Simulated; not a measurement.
## Rb2O: course of a relaxation

All numbers below come from DFT PBEsol, scalar-relativistic, plane waves, PAW. (420 eV cutoff, 6×6×6 k-mesh, Gaussian smearing of 0.02 eV, no spin polarisation)

What was changed in K2Se: K → Rb, Se → O on all its sites, cell and atoms relaxed.

Input:

```yaml
crystal:
  lattice:
    - [0.0, 3.7032113881, 3.7032113881]
    - [3.7032113881, 0.0, 3.7032113881]
    - [3.7032113881, 3.7032113881, 0.0]
  atoms:
    - { symbol: Rb, position: [0.25, 0.25, 0.25] }
    - { symbol: Rb, position: [0.75, 0.75, 0.75] }
    - { symbol: O, position: [0.0, 0.0, 0.0] }
basis:
  ecutwfc: 420
kpoints:
  mp_grid: { grid: [6, 6, 6] }
hamiltonian:
  xc: pbesol
scf:
  occupations: { method: gaussian, width: 0.02 }
output:
  forces: true
  stress: true
  eigenvalues: true
relax:
  adjacent_minimum: "off"
  f_tol: 0.01
  max_steps: 60
  cell: { stress_tol: 0.1 }
```

F is the free energy. Steps run on the plane waves of an earlier cell, but the last one, and at times one on the way, on a freshly chosen basis, so a repeated geometry can differ a little in energy.

Steps:

| step | F − F(1) (eV) | largest force component (eV/Å) | V (Å³/atom) | P (GPa) |
| --- | --- | --- | --- | --- |
| 1 | 0.0000 | 0.000 | 33.857 | -4.04 |
| 2 | -0.3229 | 0.000 | 29.143 | -2.79 |
| 3 | -0.4562 | 0.000 | 24.888 | 0.24 |
| 4 | -0.4557 | 0.000 | 25.176 | -0.07 |
| 5 | -0.4496 | 0.000 | 25.176 | -0.25 |
| 6 | -0.4508 | 0.000 | 24.955 | 0.00 |
| 7 | -0.4501 | 0.000 | 24.955 | -0.01 |

Relaxed structure:

```cif
data_structure
_symmetry_space_group_name_H-M 'P 1'
_symmetry_Int_Tables_number 1
_cell_length_a 4.7307
_cell_length_b 4.7307
_cell_length_c 4.7307
_cell_angle_alpha 60.000
_cell_angle_beta 60.000
_cell_angle_gamma 60.000
_cell_volume 74.86
loop_
_atom_site_label
_atom_site_type_symbol
_atom_site_fract_x
_atom_site_fract_y
_atom_site_fract_z
_atom_site_occupancy
Rb1 Rb 0.25000 0.25000 0.25000 1
Rb2 Rb 0.75000 0.75000 0.75000 1
O1 O 0.00000 0.00000 0.00000 1
```

The structure is cubic, space group Fm-3m (No. 225). The conventional cell has a = 6.690 Å, b = 6.690 Å, c = 6.690 Å, α = 90.00°, β = 90.00°, γ = 90.00°. Around Rb (site symmetry -43m) lie 4 O at 2.90 Å. O (site symmetry m-3m) has 8 Rb at 2.90 Å as nearest neighbours.

The run converged. The run took of the order of 5 core-seconds.